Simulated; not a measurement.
**Pb: the effect of functional**

Pb:

```
Pb
1.0
     3.05873   -1.76191    0.00000
     3.05873    1.76191    0.00000
    -2.12947    0.00000    6.13559
Pb
2
Cartesian
  4.0111 0.0000 4.4562
  -0.0232 0.0000 1.6794
```

This isn't the form of Pb at room conditions, which is fcc.

The cell isn't the ideal one: volume scaled by 1.02.

Alike in all runs:

* Program: an electronic-structure code
* Task: single point
* Potentials or basis: all-electron LAPW, scalar-relativistic
* Basis error allowed: 0.001 eV/atom
* k mesh: 9 × 9 × 5
* Occupations: fermi-dirac, width 0.05 eV
* Spin: no spin polarisation

```csv
functional,cutoff,pressure (GPa),largest force (eV/Å)
LDA,172 eV (chosen from the basis error),-3.8,0.21
PBEsol,172 eV (chosen from the basis error),?,?
r2SCAN,171 eV (chosen from the basis error),-1.1,0.19
```

What does the run with functional PBEsol give?

Pressure -2.5 GPa; largest force 0.17 eV/Å.

Runs at the PBE level aren't shown here.

Time and hardware: 3 timed runs behind this (inputs of 2 atoms) took 23 to 30 s of wall time each, on one thread of Intel Xeon Platinum 8488C (Sapphire Rapids). The hosts were shared, and the program was a development build.
